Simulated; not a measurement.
# Computed properties of CeS

```
CELL_PARAMETERS angstrom
0.00000 2.84161 2.84161
2.84161 0.00000 2.84161
2.84161 2.84161 0.00000
ATOMIC_POSITIONS crystal
Ce 0.00000 0.00000 0.00000
S 0.50000 0.50000 0.50000
```

Atom numbers follow the list: Ce1, S2.

The cell is the one relaxed in the Materials Project (mp-1096), not relaxed further here; entries there can be hypothetical.

Where the f shell is localised, expect the real compound to differ from this run without U.

Spin–orbit coupling is left out, though it moves levels of the heavy atoms by tenths of an eV or more.

All numbers are computed: DFT, PBE, all-electron LAPW, scalar-relativistic; DFT, PBE, PAW with the program's default frozen-core files, scalar-relativistic.

For LAPW: a Γ-centred 10×10×10 k mesh, Fermi–Dirac smearing of 0.03 eV, basis error target 0.25 meV/atom, no spin polarisation. PAW takes a cutoff of 420 eV at this cell. The runs share mesh, smearing and spin set-up. Values come from LAPW unless marked.

```yaml
Band_gap: none at this level of theory (metallic, semimetallic, or a small gap that the functional closes)
Pressure_at_this_cell: 0.18 GPa
Löwdin_charges_with_0.08_e_of_the_cell_spilling_out_of_the_atomic_basis_so_their_sizes_and_signs_hang_on_that_basis: Ce1 0.15, S2 -0.07 e
Volume_per_atom: 22.95 Å³
```

Give the computed value. Density of states at the Fermi level (0.2 eV bin).

2.77 states/eV per cell.

Give the computed value. Bader charges (from the PAW run).

Ce1 +1.48, S2 -1.48 e.

Cost: of two timed runs behind this (inputs of 2 atoms), the shorter took 12 s of wall time and the longer 22 s, on one thread (processor not recorded). Launch command: `dft run input.yaml --threads 1 --pin off --max-ram 3072MiB --backend cpu --events-out ev --progress --plain --runs-dir out`. The program was a development build.
